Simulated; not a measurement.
## MnSe: convergence with xc grid

The system is MnSe.

```xyz
2
Lattice="0.0000 2.7343 2.7343 2.7343 0.0000 2.7343 2.7343 2.7343 0.0000" Properties=species:S:1:pos:R:3 pbc="T T T"
Se    2.7714    2.7681    2.6930
Mn   -0.0101   -0.0433    0.0388
```

The cell is a database's computed one.

The cell isn't the ideal one: atoms moved at random, drawn with an rms of 0.05 Å.

```yaml
Program: an electronic-structure code
Task: convergence study
Functional: PBE
Potentials_or_basis: NC
Cutoff: "1306 eV (not typed: the program's choice for these potentials)"
k_mesh: 6 × 6 × 6
Occupations: methfessel-paxton, width 0.1 eV
Spin: collinear spin, ferromagnetic start
Starting_moments: "[0.0, 4.0] μB"
```

These are the settings of the first run; the series varies xc grid, with any setting tied to it.

Hardware: 2 threads of Arm Neoverse V1, with other jobs on the host.

| xc grid | energy less the tightest run, at zero smearing (meV/atom) | SCF cycles | CPU time (s) | peak memory (GiB) |
| --- | --- | --- | --- | --- |
| 1 | 0.00 | 10 | 79 | 0.79 |
| 2 | 0.00 | 10 | 80 | 0.81 |
| 3 | 0.00 | 10 | 82 | 0.87 |
| 4 | 0.00 | 10 | 86 | 1 |
| 5 | 0.00 | 10 | 92 | 1.2 |

Against the tightest run, the energy stays within 1 meV/atom from 1 on. The tightest run that finished is the yardstick and may itself not be fully converged.

Caveat, for the tightest run too: a cell with one magnetic atom can't hold antiferromagnetic order, which such compounds often take.
